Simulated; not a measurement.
**AlP under changes of volume**

One of the cells (20.494 Å³/atom); the others are scaled copies at fixed shape and fractional positions:

```
P Al
1.0
     3.86348    0.00000    0.00000
    -1.93174    3.34587    0.00000
     0.00000    0.00000    6.34144
P Al
2 2
Direct
  0.66667 0.33333 0.87493
  0.33333 0.66667 0.37493
  0.66667 0.33333 0.50007
  0.33333 0.66667 0.00007
```

Measurements of this composition are mostly on another form, of space group No. 216.

```yaml
Program: an electronic-structure code
Functional: LDA
Potentials_or_basis: all-electron LAPW, scalar-relativistic
Cutoff: 196 eV (chosen from the basis error)
Basis_error_allowed: 0.002 eV/atom
k_mesh: 8 × 8 × 4
Occupations: fermi-dirac, width 0.05 eV
Spin: no spin polarisation
```

| volume (Å³/atom) | energy over the lowest point (meV/atom) | pressure (GPa) | gap on the mesh (eV) | largest force (eV/Å) |
| --- | --- | --- | --- | --- |
| 19.264 | ? | ? | ? | ? |
| 19.674 | 1.97 | 1.8 | 1.76 | 0.005 |
| 20.084 | 0.00 | -0.2 | 1.78 | 0.001 |
| 20.494 | 2.67 | -1.9 | 1.80 | 0.002 |
| 20.903 | 9.54 | -3.4 | 1.82 | 0.005 |
| 21.313 | 20.17 | -4.8 | 1.83 | 0.009 |
| 21.723 | 34.19 | -6.1 | 1.85 | 0.012 |

Task: What does the run at 19.264 Å³/atom give?

Result: Energy over the lowest point 9.12 meV/atom; pressure 3.9 GPa; gap on the mesh 1.74 eV; largest force 0.009 eV/Å.

Worked out: A Birch-Murnaghan fit of order 3 (a polynomial in V^(-2/3)) to the other rows has its minimum at 20.05 Å³/atom with B0 = V·E''(V) = 90 GPa and B' = 4.2 at fixed shape and positions, which overstates the stiffness. It gives 9.14 meV/atom at 19.264 Å³/atom, against the run's 9.12, and -dE/dV = 3.9 GPa, against 3.9. A straight line through the other rows of the gap, of slope 0.895 eV per unit of ln V, extrapolates to 1.74 eV, against the run's 1.74.

Energies are extrapolated to zero smearing.

A mesh can miss the band edges.

Cost: 7 timed runs behind this (LDA single point; inputs of 4 atoms) took 10 to 11 s of wall time each (median 11 s), on 2 threads of Arm Neoverse V1. Launch command: `dft run input.yaml --threads 2 --pin off --max-ram 6144MiB --backend cpu --events-out ev --progress --plain --runs-dir out`. The hosts were shared, so the times are rough. The program was a development build.
